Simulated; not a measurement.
# HfS3: straining the crystal, biaxial strain in the a-b plane

One table from this session's results is given with a row withheld; the runs are named, their logs left out.

Method: DFT PBEsol, scalar-relativistic, plane waves, PAW.

2 further runs of the same task are left out: 2 set aside as unsound or not needed.

**The system as given**

Symmetry: P2_1/m, No. 11, monoclinic system. Conventional cell: a = 5.039 Å, b = 3.568 Å, c = 9.079 Å, α = 90.00°, β = 97.09°, γ = 90.00°. Around Hf (site symmetry m) lie 8 S at 2.57 to 2.67 Å. S (site symmetry m) is surrounded by 1 S at 2.09 Å and 2 Hf at 2.58 Å. Around S (site symmetry m) lie 4 Hf at 2.57 to 2.67 Å.

As a file:

```xyz
8
Lattice="5.0390 0.0000 0.0000 0.0000 3.5680 0.0000 -1.1204 0.0000 9.0099" Properties=species:S:1:pos:R:3 pbc="T T T"
Hf    0.6993    2.6760    5.8802
Hf    3.2194    0.8920    3.1298
S     4.2651    2.6760    1.5908
S    -0.3465    0.8920    7.4192
S     0.6996    0.8920    4.0245
S     3.2190    2.6760    4.9855
S     1.7451    0.8920    7.4219
S     2.1735    2.6760    1.5880
```

It goes back to an entry of the Materials Project.

This cell was relaxed beforehand with the same method: volume 20.25 Å³/atom, gap on the mesh 0.89 eV.

The unstrained cell comes from an earlier run at this level (8 atoms, E(σ→0) -36515.4389 eV, gap 0.89 eV over the zone).

The first run:

The input, input.yaml:

```yaml
crystal:
  lattice:
    - [4.9381906131, 0.0, 0.0]
    - [0.0, 3.4966441058, 0.0]
    - [-1.0979519966, 0.0, 9.1180400438]
  atoms:
    - { symbol: Hf, position: [0.2838760632, 0.75, 0.6526329099] }
    - { symbol: Hf, position: [0.7161239368, 0.25, 0.3473670901] }
    - { symbol: S, position: [0.8856724066, 0.75, 0.1765573089] }
    - { symbol: S, position: [0.1143275934, 0.25, 0.8234426911] }
    - { symbol: S, position: [0.238155742, 0.25, 0.4466707242] }
    - { symbol: S, position: [0.761844258, 0.75, 0.5533292758] }
    - { symbol: S, position: [0.5294644472, 0.25, 0.8237465052] }
    - { symbol: S, position: [0.4705355528, 0.75, 0.1762534948] }
basis:
  ecutwfc: 420
kpoints:
  mp_grid: { grid: [6, 8, 4] }
hamiltonian:
  xc: pbesol
scf:
  occupations: { method: gaussian, width: 0.02 }
output:
  forces: true
  stress: true
  eigenvalues: true
relax:
  adjacent_minimum: "off"
  f_tol: 0.008
  max_steps: 40
  cell: { stress_tol: 0.015, fix: [a, b, gamma] }
```

On the command line:

```sh
$ dft run input.yaml --threads 2 --pin off --max-ram 5120MiB --backend cpu --events-out ev --progress --plain --runs-dir out
```

Steps of the session up to this table: The cell strained by -2.0 %; The gap over the whole zone at -2.0 %; At +2.0 %; Band edges over the zone at +2.0 %; At -4.0 %; Seeking the band edges at -4.0 %; At +4.0 %; Band edges over the zone at +4.0 %.

One of the session's tables, all rows but one given; the rest of the session is left out.

It belongs to the step «Energy, stress and gap against strain». Lengths are those of the vectors of the cell that was run; stresses in GPa:

| strain (%) | ΔE (meV/atom) | a (Å) | b (Å) | c (Å) |
| --- | --- | --- | --- | --- |
| -4.0 | 34.0 | 4.837 | 3.425 | 9.244 |
| -2.0 | 8.0 | 4.938 | 3.497 | 9.165 |
| +0.0 | 0.0 | 5.039 | 3.568 | 9.079 |
| +2.0 | ? | ? | ? | ? |
| +4.0 | 27.6 | 5.241 | 3.711 | 8.890 |

Q: Estimate the row for strain (%) = +2.0 from the others.

Worked estimate for «ΔE (meV/atom)». A straight line through the neighbours (0.0, 0.0) and (4.0, 27.6) gives 0.0 + (27.6 − 0.0) × (2.0 − 0.0) / (4.0 − 0.0) = 13.8; a parabola fitted to 3 rows on both sides gives 6.5.

The run gave: ΔE (meV/atom): 7.3; a (Å): 5.140; b (Å): 3.639; c (Å): 8.989. In «ΔE (meV/atom)» the line misses by +6.5 and the parabola by -0.8.

ΔE is over the unstrained cell. Stress in GPa, positive in compression, on the Cartesian axes of the input.

Limits of these values: Layers here are held mostly by dispersion, which this level lacks, so their spacing and the stiffness across them are unreliable there.

Timing: 10 of the runs behind this (inputs of 8 atoms) took 5 to 38 s of wall time each (median 17 s), on 2 threads of AMD EPYC 9R45 (Zen 5). For example: PBEsol single point, 5 s; PBEsol cell relaxation (4 runs), 29 to 38 s each. This isn't a like-for-like benchmark. The hosts were shared, so the times are rough. The program was a development build.
